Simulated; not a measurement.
**Point defect: P vacancy in AlP**

The calculation used DFT PBE, scalar-relativistic, plane waves, PAW. Settings: 420 eV cutoff, 2×2×2 k-mesh, shifted by half a step, Gaussian smearing of 0.01 eV, collinear spin in charge 0, +2 alone.

Host crystal, relaxed:

```
Al P
1.0
     0.00000    2.75367    2.75367
     2.75367    0.00000    2.75367
     2.75367    2.75367    0.00000
Al P
1 1
Direct
  0.00000 0.00000 0.00000
  0.75000 0.75000 0.75000
```

Supercell of 32 atoms, rows in host cell vectors: 1 -3 1; -3 1 1; 1 1 -3. Atoms relax at the host's cell, keeping the symmetry that the supercell leaves at the site. The cell is small, so energies carry finite-size errors of tenths of an eV. The host's Kohn–Sham gap is 1.63 eV. Atoms are taken from and returned to the elements' standard states. Charged cells are corrected for image charges with the computed static dielectric tensor (mean 10.4) and aligned with the host's potential at far atoms (alignment terms reach 1.28 eV; the program doubts the alignment in some charges, where it is up to 1.28 eV). No band-filling term is added, and the Fermi level counts from the host's valence band top.

Defect: P vacancy at (0.750, 0.750, 0.750) of the host cell.

**Question.** What is the formation energy of the neutral defect?

**Answer.** 4.39 eV.

**Question.** Does the neutral defect carry a moment, and how do its surroundings relax?

**Answer.** It changes the cell's moment by 0.50 μB (a fraction, from partly filled bands). The nearest neighbours before are 4 Al at 2.38 Å; after relaxation the atoms near the site are 4 Al at 2.22 Å; the largest move is 0.16 Å.

**Question.** Charges +3, +2, +1, 0, -1 were computed. Which is stable where in the gap?

**Answer.** Among the charges computed the stable one is +3 at the valence band top, changing to +1 at 0.01 eV, changing to 0 at 1.39 eV. In charge -1 the extra carrier would gain by moving to a band edge of the host, so it isn't bound in the gap. In charge 0, -1 the cell has partly filled bands: a level of the defect may be part filled, the carrier may sit in the host's bands, or levels may cross between the k points, so transitions that involve it are doubtful. Without the alignment that the program doubts, the level (+3/+2) would lie at -0.42 eV, outside the gap, so these runs don't decide whether the defect changes charge there. Without the alignment that the program doubts, the level (0/-1) would lie at 1.53 eV, inside the gap, so these runs don't decide whether the defect changes charge there. Levels between neighbouring charges: (+3/+2) 0.06 eV, (+2/+1) -0.04 eV, (+1/0) 1.39 eV, (0/-1) 1.79 eV.

Run times: 8 of the runs behind this needed 1.9 s to 2.7 min of wall time each (median 17 s), on 1 to 4 threads of Arm Neoverse V1 (where recorded). Among them: PBE single point (32 atoms), 3.9 s on 4 threads; PBE relaxation (5 runs, 31 atoms), 17 s to 2.7 min each on 4 threads. Launch command of the longest: `dft run input.yaml --threads 4 --pin off --max-ram 6144MiB --backend cpu --events-out ev --progress --plain --runs-dir out`. This isn't a like-for-like benchmark. Some machines were shared, and the program was a development build.
